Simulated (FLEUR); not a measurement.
# ZrSeS (P3m1) in FLEUR: notebook

Runs on ZrSeS. Level: LDA. Tasks: band structure, equation of state.

Everything below comes from runs of FLEUR MaX-R8.1 (later development tree). Logs are shortened: lines on timing, memory, paths and dates and some standing lists are left out, and cuts for length are marked.

### 1 The structure

The structure is trigonal, space group P3m1 (No. 156). The conventional cell has a = 3.750 Å, b = 3.750 Å, c = 6.235 Å, α = 90.00°, β = 90.00°, γ = 120.00°. Zr (site symmetry 3m) is surrounded by 3 S at 2.57 Å and 3 Se at 2.70 Å. Se (site symmetry 3m) is surrounded by 3 Zr at 2.70 Å. S (site symmetry 3m) is surrounded by 3 Zr at 2.57 Å.

The cell comes from a database or a generator and needn't be the stable form of this composition.

### 2 Band structure, LDA

The input, inp.xml:

```xml
<?xml version="1.0" encoding="UTF-8" standalone="no"?>
<fleurInput fleurInputVersion="0.39">
   <comment>
      ZrSeS                                                                                               
   </comment>
   <calculationSetup>
      <cutoffs Kmax="5.08" Gmax="15.7" GmaxXC="15.7" numbands="0"/>
      <scfLoop itmax="60" minDistance="0.00001" maxIterBroyd="15" imix="Anderson" alpha="0.05" precondParam="0.0" spinf="2.0" sdNocoIR="T"/>
      <coreElectrons ctail="T" frcor="F" kcrel="0" coretail_lmax="0"/>
      <xcFunctional name="vwn" relativisticCorrections="F"/>
      <magnetism jspins="1"/>
      <soc l_soc="F" theta="0.0" phi="0.0" spav="F"/>
      <expertModes spex="0" secvar="F"/>
      <geometryOptimization l_f="F" forcealpha="1.0" forcemix="BFGS" epsdisp="0.00001" epsforce="0.00001"/>
      <ldaU l_linMix="F" mixParam="0.05" spinf="1.0"/>
   </calculationSetup>
   <cell>
      <bzIntegration valenceElectrons="34.0" mode="hist" fermiSmearingEnergy="0.00183747">
         <kPointListSelection listName="default-1"/>
         <!-- k-points included here -->
         <xi:include xmlns:xi="http://www.w3.org/2001/XInclude" href="kpts.xml"> </xi:include>
      </bzIntegration>
      <!-- symmetry operations included here -->
      <xi:include xmlns:xi="http://www.w3.org/2001/XInclude" href="sym.xml"> </xi:include>
      <bulkLattice scale="1.0">
         <bravaisMatrix>
[... 49 lines left out ...]
         <lo type="SCLO" l="1" n="3" eDeriv="2"/>
         <lo type="SCLO" l="2" n="3" eDeriv="2"/>
         <lo type="SCLO" l="3" n="4" eDeriv="2"/>
      </species>
   </atomSpecies>
   <atomGroups>
      <atomGroup species="Zirconium (Zr)">
         <relPos label="                   1">.0000000000 .0000000000 .0125095500</relPos>
         <force calculate="T" relaxXYZ="TTT"/>
      </atomGroup>
      <atomGroup species="Selenium (Se)">
         <relPos label="                   2">-1.000/3.000 1.000/3.000 -.2466215700</relPos>
         <force calculate="T" relaxXYZ="TTT"/>
      </atomGroup>
      <atomGroup species="Sulfur (S)">
         <relPos label="                   3">1.000/3.000 -1.000/3.000 .2341120300</relPos>
         <force calculate="T" relaxXYZ="TTT"/>
      </atomGroup>
   </atomGroups>
   <output dos="F" band="F" slice="F">
      <checks vchk="F" cdinf="F"/>
      <bandDOS minEnergy="-.5*Htr" maxEnergy="0.5*Htr" sigma="0.015" storeEVData="T"/>
      <vacuumDOS vacdos="F" integ="F" star="F" nstars="0" locx1="0.0" locy1="0.0" locx2="0.0" locy2="0.0" nstm="0" tworkf="0.0"/>
      <unfoldingBand unfoldBand="F" supercellX="1" supercellY="1" supercellZ="1"/>
      <plotting iplot="0" polar="F">
         <plot TwoD="T" vec1="  1.0  0.0  0.0" vec2="  0.0  1.0  0.0" vec3="  0.0  0.0  1.0" zero="  0.0  0.0  0.0" file="plot"/>
      </plotting>
      <chargeDensitySlicing numkpt="0" minEigenval="0.0" maxEigenval="0.0" nnne="0" pallst="F"/>
      <specialOutput eonly="F"/>
      <moessbauerParams electricFieldGradient="T" isomerShift="T" coreHyperfine="T" valenceHyperfine="T"/>
      <magneticCircularDichroism mcd="F" energyLo="-10.0" energyUp="0.0"/>
   </output>
  <!-- We include the file relax.xml here to enable relaxations (see documentation) -->
  <xi:include xmlns:xi="http://www.w3.org/2001/XInclude" href="relax.xml"> <xi:fallback/> </xi:include>
</fleurInput>
```

The input, crystal.txt:

```
ZrSeS
&input cartesian=F /
3.7500238339  0.0000000000  0.0000000000
-1.8750119169  3.2476159049  0.0000000000
0.0000000000  0.0000000000  6.2348208942
1.8897261246
1.0 1.0 1.0

3
40 0.0000000000  0.0000000000  0.0125095500
34 0.6666666667  0.3333333333  0.7533784300
16 0.3333333333  0.6666666667  0.2341120300

&kpt div1=8 div2=8 div3=5 gamma=T /
```

The input, inp.xml (bands):

```
<?xml version="1.0" encoding="UTF-8" standalone="no"?>
<fleurInput fleurInputVersion="0.39">
   <comment>
      ZrSeS                                                                                               
   </comment>
   <calculationSetup>
      <cutoffs Kmax="5.08" Gmax="15.7" GmaxXC="15.7" numbands="0"/>
      <scfLoop itmax="60" minDistance="0.00001" maxIterBroyd="15" imix="Anderson" alpha="0.05" precondParam="0.0" spinf="2.0" sdNocoIR="T"/>
      <coreElectrons ctail="T" frcor="F" kcrel="0" coretail_lmax="0"/>
      <xcFunctional name="vwn" relativisticCorrections="F"/>
      <magnetism jspins="1"/>
      <soc l_soc="F" theta="0.0" phi="0.0" spav="F"/>
      <expertModes spex="0" secvar="F"/>
      <geometryOptimization l_f="F" forcealpha="1.0" forcemix="BFGS" epsdisp="0.00001" epsforce="0.00001"/>
      <ldaU l_linMix="F" mixParam="0.05" spinf="1.0"/>
   </calculationSetup>
   <cell>
      <bzIntegration valenceElectrons="34.0" mode="hist" fermiSmearingEnergy="0.00183747">
         <kPointListSelection listName="path-1"/>
         <!-- k-points included here -->
         <xi:include xmlns:xi="http://www.w3.org/2001/XInclude" href="kpts.xml"> </xi:include>
      </bzIntegration>
      <!-- symmetry operations included here -->
      <xi:include xmlns:xi="http://www.w3.org/2001/XInclude" href="sym.xml"> </xi:include>
      <bulkLattice scale="1.0">
         <bravaisMatrix>
[... 48 lines left out ...]
         <lo type="SCLO" l="0" n="3" eDeriv="2"/>
         <lo type="SCLO" l="1" n="3" eDeriv="2"/>
         <lo type="SCLO" l="2" n="3" eDeriv="2"/>
         <lo type="SCLO" l="3" n="4" eDeriv="2"/>
      </species>
   </atomSpecies>
   <atomGroups>
      <atomGroup species="Zirconium (Zr)">
         <relPos label="                   1">.0000000000 .0000000000 .0125095500</relPos>
         <force calculate="T" relaxXYZ="TTT"/>
      </atomGroup>
      <atomGroup species="Selenium (Se)">
         <relPos label="                   2">-1.000/3.000 1.000/3.000 -.2466215700</relPos>
         <force calculate="T" relaxXYZ="TTT"/>
      </atomGroup>
      <atomGroup species="Sulfur (S)">
         <relPos label="                   3">1.000/3.000 -1.000/3.000 .2341120300</relPos>
         <force calculate="T" relaxXYZ="TTT"/>
      </atomGroup>
   </atomGroups>
   <output dos="F" band="T" slice="F">
      <checks vchk="F" cdinf="F"/>
      <bandDOS minEnergy="-.5*Htr" maxEnergy="0.5*Htr" sigma="0.015" storeEVData="T"/>
      <vacuumDOS vacdos="F" integ="F" star="F" nstars="0" locx1="0.0" locy1="0.0" locx2="0.0" locy2="0.0" nstm="0" tworkf="0.0"/>
      <unfoldingBand unfoldBand="F" supercellX="1" supercellY="1" supercellZ="1"/>
      <plotting iplot="0" polar="F">
         <plot TwoD="T" vec1="  1.0  0.0  0.0" vec2="  0.0  1.0  0.0" vec3="  0.0  0.0  1.0" zero="  0.0  0.0  0.0" file="plot"/>
      </plotting>
      <chargeDensitySlicing numkpt="0" minEigenval="0.0" maxEigenval="0.0" nnne="0" pallst="F"/>
      <specialOutput eonly="F"/>
      <moessbauerParams electricFieldGradient="T" isomerShift="T" coreHyperfine="T" valenceHyperfine="T"/>
      <magneticCircularDichroism mcd="F" energyLo="-10.0" energyUp="0.0"/>
   </output>
  <!-- We include the file relax.xml here to enable relaxations (see documentation) -->
  <xi:include xmlns:xi="http://www.w3.org/2001/XInclude" href="relax.xml"> <xi:fallback/> </xi:include>
</fleurInput>
```

Potentials or basis: all-electron, FLAPW.

On the command line:

```console
$ inpgen -f crystal.txt -profile fastHighL
$ # inp.xml edited to the form shown
$ fleur_MPI
$ fleur_MPI   # second run, on inp.xml (bands)
```

Log:

```text
Welcome to FLEUR        (www.flapw.de)
      MaX-Release 8.1          (www.max-centre.eu)

 ========== k-point set info ==========
 Selected k-point list: default-1
 k-point list type: mesh
 8 x 8 x 5
 Number of k points: 40

 ------------Calculation Setup---------------------------
 Number of MPI-tasks      :            1
 Number of PE/node        :            1
 Number of OMP-threads    :            1
 Most efficient MPI parallelization for:
           1           2           4           5           8          10          20          40
 Additional eigenvalue parallelization possible
 Number of basis functions:         1251
 Approximate size of matrices (H+S) per k-point:         0.047 GB
 --------------------------------------------------------
 Iteration:     1   Distance:       7.86613239 me/bohr^3
 Iteration:     2   Distance:       7.06103537 me/bohr^3
 Iteration:     3   Distance:       3.43360610 me/bohr^3
 Iteration:     4   Distance:       3.55487252 me/bohr^3
 Iteration:     5   Distance:       1.73860621 me/bohr^3
 Iteration:     6   Distance:       0.58966281 me/bohr^3
 Iteration:     7   Distance:       0.49353713 me/bohr^3
 Iteration:     8   Distance:       0.20430991 me/bohr^3
 Iteration:     9   Distance:       0.05434879 me/bohr^3
 Iteration:    10   Distance:       0.04795786 me/bohr^3
 Iteration:    11   Distance:       0.01125566 me/bohr^3
 Iteration:    12   Distance:       0.00607255 me/bohr^3
 Iteration:    13   Distance:       0.00224434 me/bohr^3
 Iteration:    14   Distance:       0.00034094 me/bohr^3
 Iteration:    15   Distance:       0.00041166 me/bohr^3
 Iteration:    16   Distance:       0.00034424 me/bohr^3
 Iteration:    17   Distance:       0.00016253 me/bohr^3
 Iteration:    18   Distance:       0.00005954 me/bohr^3
 Iteration:    19   Distance:       0.00002845 me/bohr^3
 Iteration:    20   Distance:       0.00000620 me/bohr^3

 ********************************************************************
 Run finished successfully
 Stop message:
   all done
 ********************************************************************
```

Wall time 24 min (1 thread of Intel Xeon at 2.70GHz, shared host); peak memory 0.17 GiB.

Results:

```yaml
Free_energy: -174713.3408 eV
Band_gap_on_the_k_mesh: 0.61 eV, indirect (least direct gap 1.18 eV)
Band_gap_along_the_path: 0.58 eV, indirect (least direct gap 1.18 eV)
Valence_electrons_inside_the_program's_atomic_spheres: Zr 9.80; Se 13.81; S 3.68 (radii Zr 2.57, Se 2.16, S 1.93 bohr)
```

Levels at the corners of the path, in eV from the valence-band top:
| point | band 13 | band 14 | band 15 | band 16 | band 17 | band 18 | band 19 | band 20 | band 21 | band 22 |
| --- | --- | --- | --- | --- | --- | --- | --- | --- | --- | --- |
| Γ | -2.89 | -2.89 | -0.22 | 0.00 | 0.00 | 1.18 | 1.18 | 1.87 | 4.59 | 4.59 |
| M | -2.85 | -2.64 | -2.62 | -1.87 | -1.16 | 0.75 | 2.72 | 2.99 | 5.14 | 5.21 |
| K | -3.60 | -3.28 | -2.34 | -2.03 | -1.70 | 1.81 | 2.51 | 2.89 | 4.31 | 4.50 |
| Γ | -2.89 | -2.89 | -0.22 | 0.00 | 0.00 | 1.18 | 1.18 | 1.87 | 4.59 | 4.59 |
| A | -2.87 | -2.87 | -1.86 | -0.10 | -0.10 | 1.15 | 1.15 | 2.19 | 4.88 | 4.88 |
| L | -3.36 | -2.74 | -2.44 | -1.02 | -0.98 | 0.58 | 2.72 | 2.97 | 4.80 | 5.12 |
| H | -3.51 | -3.32 | -2.13 | -1.95 | -1.91 | 1.86 | 2.31 | 2.49 | 4.82 | 5.26 |
| A | -2.87 | -2.87 | -1.86 | -0.10 | -0.10 | 1.15 | 1.15 | 2.19 | 4.88 | 4.88 |
| L | -3.36 | -2.74 | -2.44 | -1.02 | -0.98 | 0.58 | 2.72 | 2.97 | 4.80 | 5.12 |
| M | -2.85 | -2.64 | -2.62 | -1.87 | -1.16 | 0.75 | 2.72 | 2.99 | 5.14 | 5.21 |
| K | -3.60 | -3.28 | -2.34 | -2.03 | -1.70 | 1.81 | 2.51 | 2.89 | 4.31 | 4.50 |
| H | -3.51 | -3.32 | -2.13 | -1.95 | -1.91 | 1.86 | 2.31 | 2.49 | 4.82 | 5.26 |

Core levels (eV from the Fermi level):
| atom | levels |
| --- | --- |
| 1 Zr | 1s1/2 -17786.3, 2s1/2 -2460.3, 2p1/2 -2253.5, 2p3/2 -2167.8, 3s1/2 -398.4, 3p1/2 -321.4, 3p3/2 -307.7, 3d3/2 -171.3, 3d5/2 -168.8 |
| 2 Se | 1s1/2 -12473.1, 2s1/2 -1597.6, 2p1/2 -1434.0, 2p3/2 -1392.3, 3s1/2 -206.2, 3p1/2 -150.2, 3p3/2 -144.4 |
| 3 S | 1s1/2 -2390.1, 2s1/2 -204.1, 2p1/2 -150.7, 2p3/2 -149.4 |

### 3 Equation of state, LDA, 23.79 Å³/atom (volume scaled by 0.94)

Changes to inp.xml since step 2:

```diff
@@ -6,3 +6,3 @@
    <calculationSetup>
-      <cutoffs Kmax="5.08" Gmax="15.7" GmaxXC="15.7" numbands="0"/>
+      <cutoffs Kmax="5.24" Gmax="16.2" GmaxXC="16.2" numbands="0"/>
       <scfLoop itmax="60" minDistance="0.00001" maxIterBroyd="15" imix="Anderson" alpha="0.05" precondParam="0.0" spinf="2.0" sdNocoIR="T"/>
@@ -24,3 +24,3 @@
       <xi:include xmlns:xi="http://www.w3.org/2001/XInclude" href="sym.xml"> </xi:include>
-      <bulkLattice scale="1.0">
+      <bulkLattice scale="0.9795861087">
          <bravaisMatrix>
@@ -34,3 +34,3 @@
       <species name="Zirconium (Zr)" element="Zr" atomicNumber="40">
-         <mtSphere radius="2.57" gridPoints="849" logIncrement="0.015"/>
+         <mtSphere radius="2.49" gridPoints="849" logIncrement="0.015"/>
          <atomicCutoffs lmax="10" lnonsphr="10"/>
@@ -50,3 +50,3 @@
       <species name="Selenium (Se)" element="Se" atomicNumber="34">
-         <mtSphere radius="2.16" gridPoints="715" logIncrement="0.017"/>
+         <mtSphere radius="2.09" gridPoints="715" logIncrement="0.017"/>
          <atomicCutoffs lmax="9" lnonsphr="9"/>
@@ -65,3 +65,3 @@
       <species name="Sulfur (S)" element="S" atomicNumber="16">
-         <mtSphere radius="1.93" gridPoints="639" logIncrement="0.018"/>
+         <mtSphere radius="1.87" gridPoints="639" logIncrement="0.018"/>
          <atomicCutoffs lmax="8" lnonsphr="8"/>
```

Potentials or basis: all-electron, FLAPW.

On the command line:

```console
$ inpgen -f crystal.txt -profile fastHighL
$ # inp.xml edited to the form shown
$ fleur_MPI
```

Log:

```text
Welcome to FLEUR        (www.flapw.de)
      MaX-Release 8.1          (www.max-centre.eu)

 ========== k-point set info ==========
 Selected k-point list: default-1
 k-point list type: mesh
 8 x 8 x 5
 Number of k points: 40

 ------------Calculation Setup---------------------------
 Number of MPI-tasks      :            1
 Number of PE/node        :            1
 Number of OMP-threads    :            1
 Most efficient MPI parallelization for:
           1           2           4           5           8          10          20          40
 Additional eigenvalue parallelization possible
 Number of basis functions:         1295
 Approximate size of matrices (H+S) per k-point:         0.050 GB
 --------------------------------------------------------
 Iteration:     1   Distance:       7.93985661 me/bohr^3
 Iteration:     2   Distance:       7.17529270 me/bohr^3
 Iteration:     3   Distance:       3.20907562 me/bohr^3
 Iteration:     4   Distance:       2.70861923 me/bohr^3
 Iteration:     5   Distance:       1.43823611 me/bohr^3
 Iteration:     6   Distance:       0.55561733 me/bohr^3
 Iteration:     7   Distance:       0.44043265 me/bohr^3
 Iteration:     8   Distance:       0.15728430 me/bohr^3
 Iteration:     9   Distance:       0.05382896 me/bohr^3
 Iteration:    10   Distance:       0.05214002 me/bohr^3
 Iteration:    11   Distance:       0.01032689 me/bohr^3
 Iteration:    12   Distance:       0.00518603 me/bohr^3
 Iteration:    13   Distance:       0.00242739 me/bohr^3
 Iteration:    14   Distance:       0.00033077 me/bohr^3
 Iteration:    15   Distance:       0.00042012 me/bohr^3
 Iteration:    16   Distance:       0.00035353 me/bohr^3
 Iteration:    17   Distance:       0.00017001 me/bohr^3
 Iteration:    18   Distance:       0.00006067 me/bohr^3
 Iteration:    19   Distance:       0.00002825 me/bohr^3
 Iteration:    20   Distance:       0.00000757 me/bohr^3

 ********************************************************************
 Run finished successfully
 Stop message:
   all done
 ********************************************************************
```

out.xml (last iteration):

```text
<iteration numberForCurrentRun="   20" overallNumber="   20">
         <energyParameters units="Htr">
            <atomicEP atomType="1" spin="1" branch="5s" branchLowest="-1.51" branchHighest="2.36" value="0.0827136810"/>
            <atomicEP atomType="1" spin="1" branch="5p" branchLowest="-0.63" branchHighest="3.02" value="0.1931971629"/>
            <atomicEP atomType="1" spin="1" branch="4d" branchLowest="-5.98" branchHighest="0.74" value="0.2033384607"/>
            <atomicEP atomType="1" spin="1" branch="4f" branchLowest="-9.99" branchHighest="2.14" value="0.4433215107"/>
[... 150 lines left out ...]
            </atomTypeDependentContributions>
            <tkbTimesEntropy value="0.0000042992"/>
            <freeEnergy value="-6420.5989112605"/>
            <extrapolationTo0K value="-6420.5989091109"/>
         </totalEnergy>
         <densityConvergence units="me/bohr^3">
            <chargeDensity spin="1" distance="0.0000075740"/>
         </densityConvergence>
      </iteration>
```

Run time: 23 min. Hardware: 1 thread of Intel Xeon at 2.70GHz, shared host; peak memory 0.18 GiB.

Results:

```
Free energy                                           : -174713.3969 eV
Band gap on the k mesh                                : 0.53 eV, indirect (least direct gap 1.15 eV)
Valence electrons inside the program's atomic spheres : Zr 9.70; Se 13.61; S 3.49 (radii Zr 2.49, Se 2.09, S 1.87 bohr)
```

Caveat: an odd mesh through Γ misses points on the zone boundary, where band edges often lie.

### 4 Equation of state, LDA, 24.30 Å³/atom (volume scaled by 0.96)

Changes to inp.xml since step 3:

```diff
@@ -24,3 +24,3 @@
       <xi:include xmlns:xi="http://www.w3.org/2001/XInclude" href="sym.xml"> </xi:include>
-      <bulkLattice scale="0.9795861087">
+      <bulkLattice scale="0.9864848297">
          <bravaisMatrix>
```

On the command line:

```console
$ inpgen -f crystal.txt -profile fastHighL
$ # inp.xml edited to the form shown
$ fleur_MPI
```

Run time: 24 min. Hardware: 1 thread of Intel Xeon at 2.70GHz, shared host; peak memory 0.18 GiB.

It converged, with:

- Free energy: -174713.3947 eV
- Band gap on the k mesh: 0.56 eV, indirect (least direct gap 1.16 eV)
- Valence electrons inside the program's atomic spheres: Zr 9.66; Se 13.60; S 3.48 (radii Zr 2.49, Se 2.09, S 1.87 bohr)

Caveat: an odd mesh through Γ misses points on the zone boundary, where band edges often lie.

### 5 Equation of state, LDA, 25.31 Å³/atom

Changes to inp.xml since step 4:

```diff
@@ -24,3 +24,3 @@
       <xi:include xmlns:xi="http://www.w3.org/2001/XInclude" href="sym.xml"> </xi:include>
-      <bulkLattice scale="0.9864848297">
+      <bulkLattice scale="1.0000000000">
          <bravaisMatrix>
```

On the command line:

```console
$ inpgen -f crystal.txt -profile fastHighL
$ # inp.xml edited to the form shown
$ fleur_MPI
```

It took 24 min on 1 thread of Intel Xeon at 2.70GHz, shared host; peak memory 0.19 GiB.

It converged, with:

| Quantity | Value |
| --- | --- |
| Free energy | -174713.3407 eV |
| Band gap on the k mesh | 0.61 eV, indirect (least direct gap 1.18 eV) |
| Valence electrons inside the program's atomic spheres | Zr 9.59; Se 13.58; S 3.47 (radii Zr 2.49, Se 2.09, S 1.87 bohr) |

Caveat: an odd mesh through Γ misses points on the zone boundary, where band edges often lie.

### 6 Equation of state, LDA, 26.32 Å³/atom (volume scaled by 1.04)

Changes to inp.xml since step 5:

```diff
@@ -24,3 +24,3 @@
       <xi:include xmlns:xi="http://www.w3.org/2001/XInclude" href="sym.xml"> </xi:include>
-      <bulkLattice scale="1.0000000000">
+      <bulkLattice scale="1.0131594038">
          <bravaisMatrix>
```

Potentials or basis: all-electron, FLAPW.

On the command line:

```console
$ inpgen -f crystal.txt -profile fastHighL
$ # inp.xml edited to the form shown
$ fleur_MPI
```

Run time: 24 min. Hardware: 1 thread of Intel Xeon at 2.70GHz, shared host; peak memory 0.2 GiB.

Results (log left out):

```
Free energy                                           : -174713.2312 eV
Band gap on the k mesh                                : 0.65 eV, indirect (least direct gap 1.18 eV)
Valence electrons inside the program's atomic spheres : Zr 9.54; Se 13.56; S 3.45 (radii Zr 2.49, Se 2.09, S 1.87 bohr)
```

Caveat: an odd mesh through Γ misses points on the zone boundary, where band edges often lie.

### 7 Equation of state, LDA, 26.83 Å³/atom (volume scaled by 1.06)

Changes to inp.xml since step 6:

```diff
@@ -24,3 +24,3 @@
       <xi:include xmlns:xi="http://www.w3.org/2001/XInclude" href="sym.xml"> </xi:include>
-      <bulkLattice scale="1.0131594038">
+      <bulkLattice scale="1.0196128224">
          <bravaisMatrix>
```

On the command line:

```console
$ inpgen -f crystal.txt -profile fastHighL
$ # inp.xml edited to the form shown
$ fleur_MPI
```

It took 24 min on 1 thread of Intel Xeon at 2.70GHz, shared host; peak memory 0.2 GiB.

Results (log left out):

* Free energy: -174713.1592 eV
* Band gap on the k mesh: 0.67 eV, indirect (least direct gap 1.18 eV)
* Valence electrons inside the program's atomic spheres: Zr 9.51; Se 13.55; S 3.44 (radii Zr 2.49, Se 2.09, S 1.87 bohr)

Caveat: an odd mesh through Γ misses points on the zone boundary, where band edges often lie.

### 8 Equation of state, LDA

No new run: the results of the series are fitted here.

What came out:

```yaml
Equilibrium_volume: 23.98 Å³/atom
Bulk_modulus_at_fixed_shape_and_positions: 92 GPa
Pressure_derivative_of_the_bulk_modulus: "4.1 (rough: it moves with the points fitted)"
```

Energy against volume, from the lowest point:
```csv
volume (Å³/atom),energy (meV/atom)
23.792,0.00
24.298,0.73
25.311,18.75
26.323,55.23
26.829,79.24
```

Caveat: the cell was scaled at fixed shape and fractional positions, which overstates the stiffness of a crystal with free parameters, most of all of layers and chains.
